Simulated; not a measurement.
# Ti: the effect of target pressure

Crystal: Ti.

```
Ti
1.0
     2.95000    0.00000    0.00000
    -1.47500    2.55477    0.00000
     0.00000    0.00000    4.68000
Ti
2
Direct
  0.66667 0.33333 0.75000
  0.33333 0.66667 0.25000
```

Alike in all runs:

```yaml
Program: an electronic-structure code
Task: relaxation of cell and atoms
Functional: PBEsol
Potentials_or_basis: all-electron LAPW, scalar-relativistic
Basis_error_allowed: 0.001 eV/atom
k_mesh: 10 × 10 × 6
Occupations: fermi-dirac, width 0.05 eV
Spin: no spin polarisation
```

Each run relaxes the cell or the atoms first.

```tsv
target pressure	relaxed volume (Å³/atom)
0 GPa	16.73
5 GPa	16.08
10 GPa	15.53
20 GPa	14.62
30 GPa	?
```

Task: What does the run with target pressure 30 GPa give?

Result: Relaxed volume 13.90 Å³/atom.

Worked out: In Murnaghan's law V^(-B') rises as a straight line in P. The other rows fit best with B' = 3.2, V0 = 16.73 Å³/atom and B0 = 119 GPa, which gives 13.90 Å³/atom at 30 GPa, against the run's 13.90.

Caveats: the volume moved by over 15 % (some runs).

Cost: 5 timed runs behind this (PBEsol cell relaxation; inputs of 2 atoms) took 33 to 41 s of wall time each (median 38 s), on one thread of Intel Xeon Platinum 8175M (Skylake/Cascade Lake). The hosts were shared, and the program was a development build.
